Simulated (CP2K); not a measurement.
TlBr:

```
Tl Br
1.0
     3.98000    0.00000    0.00000
     0.00000    3.98000    0.00000
     0.00000    0.00000    3.98000
Tl Br
1 1
Cartesian
  0.0000 0.0000 0.0000
  1.9900 1.9900 1.9900
```

Base run:

* Program: CP2K 2026.2
* Functional: LDA
* Potentials or basis: POTENTIAL_UZH Tl GTH-PBE-q13, Br GTH-PBE-q7; TZVP-MOLOPT-PBE-GTH basis
* Density cutoff: 9184 eV
* k mesh: 7 × 7 × 7
* Occupations: fermi-dirac, width 0.05 eV
* Spin: no spin polarisation

Its results: pressure -2.3 GPa.

**Question.** The run is repeated on the same cell with these changes: functional from LDA to M06-L. What comes out?

**Answer.** Pressure 0.9 GPa.

Caveats: the potentials were made for another functional, which shifts forces and pressure; the basis of atomic orbitals isn't converged, which shifts pressures, moduli and gaps.

Wall times with 2 atoms in the input: LDA band structure, 20 s; M06-L band structure, 49 s. They ran on one thread of Arm Neoverse V2. The times give a sense of scale, and aren't a controlled comparison. The hosts were shared, so the times are rough.
